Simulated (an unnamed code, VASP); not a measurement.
## Two plane-wave programs on H4NF

INCAR

```
PREC = Accurate
ENCUT = 520
EDIFF = 1E-8
ISMEAR = -1
SIGMA = 0.02
LREAL = F
LASPH = T
NELM = 80
ALGO = Fast
ISIF = 2
LWAVE = F
LCHARG = F
GGA = PE
LEFG = T
NBANDS = 28
```

The input KPOINTS:

```
Automatic mesh
0
Gamma
  6 6 4
```

The input POSCAR:

```
H4NF
1.0
    4.4076675358      0.0000000000      0.0000000000
   -2.2038337679      3.8171520574      0.0000000000
    0.0000000000      0.0000000000      7.1363207500
H N F
8 2 2
Direct
    0.5378768850      0.0757537700      0.9230716200
    0.5378768850      0.4621231150      0.9230716200
    0.3333333333      0.6666666667      0.2286325000
    0.6666666667      0.3333333333      0.7286325000
    0.4621231150      0.5378768850      0.4230716200
    0.9242462300      0.4621231150      0.9230716200
    0.4621231150      0.9242462300      0.4230716200
    0.0757537700      0.5378768850      0.4230716200
    0.3333333333      0.6666666667      0.3747091000
    0.6666666667      0.3333333333      0.8747091000
    0.3333333333      0.6666666667      0.9976435300
    0.6666666667      0.3333333333      0.4976435300
```

Input for the unnamed code:

```yaml
crystal:
  lattice:
    - [4.4076675358, 0.0, 0.0]
    - [-2.2038337679, 3.8171520574, 0.0]
    - [0.0, 0.0, 7.13632075]
  atoms:
    - { symbol: H, position: [0.537876885, 0.07575377, 0.92307162] }
    - { symbol: H, position: [0.537876885, 0.462123115, 0.92307162] }
    - { symbol: H, position: [0.3333333333, 0.6666666667, 0.2286325] }
    - { symbol: H, position: [0.6666666667, 0.3333333333, 0.7286325] }
    - { symbol: H, position: [0.462123115, 0.537876885, 0.42307162] }
    - { symbol: H, position: [0.92424623, 0.462123115, 0.92307162] }
    - { symbol: H, position: [0.462123115, 0.92424623, 0.42307162] }
    - { symbol: H, position: [0.07575377, 0.537876885, 0.42307162] }
    - { symbol: "N", position: [0.3333333333, 0.6666666667, 0.3747091] }
    - { symbol: "N", position: [0.6666666667, 0.3333333333, 0.8747091] }
    - { symbol: F, position: [0.3333333333, 0.6666666667, 0.99764353] }
    - { symbol: F, position: [0.6666666667, 0.3333333333, 0.49764353] }
kpoints:
  mp_grid: { grid: [6, 6, 4] }
scf:
  occupations: { method: fermi_dirac, width: 0.02 }
hamiltonian:
  xc: pbe
  pseudopotentials: { kind: paw }
output:
  forces: true
  stress: true
  populations: true
  efg:
    quadrupole_moments_barn: { H: 0.00285783, "N": 0.02044 }
    contact_densities: true
basis:
  ecutwfc: 550
```

Alike in both runs: task electric field gradients; functional PBE; k mesh 6 × 6 × 4; occupations fermi-dirac, width 0.02 eV; no spin polarisation.

```csv
,VASP,unnamed code
version,VASP 6.6.1,unnamed code
potentials or method,"VASP PAW PBE potentials, release 64 (H, N, F)","plane-wave PAW, scalar-relativistic"
plane-wave cutoff (eV),520,550
valence electrons in the cell,32,32
```

|  | VASP | unnamed code | unnamed code less VASP |
| --- | --- | --- | --- |
| gap on the k mesh at the Fermi level (eV) | 6.03 | 6.04 | +0.004 |
| pressure (GPa) | 1.9 | 2.1 | +0.21 |
| rms of the force components (eV/Å) | 0.135 | 0.133 | -0.0017 |
| Vzz of the field gradient on the site that differs most (V/Å²) | 24.7 | 24.3 | -0.34 |

Atom by atom the forces differ by 0.002 eV/Å (rms over components).

A k mesh can miss the band edges.

Time and hardware:

|  | unnamed code | VASP |
| --- | --- | --- |
| wall time | 5.8 s | not given |
| run on | 1 thread | 1 core |
| processor | Intel Xeon 6975P-C (Granite Rapids) | Intel Xeon 6975P-C (Granite Rapids) |
| launch command | `dft run input.yaml --threads 1 --pin off --max-ram 2560MiB --backend cpu --events-out ev --progress --plain --runs-dir out` | `mpirun -np 1 vasp_std > vasp.out` |

Each time is that of a single run on a shared host, so it is rough. A run may also have computed things that aren't shown. The unnamed code was a development build. These times show the scale of the cost.
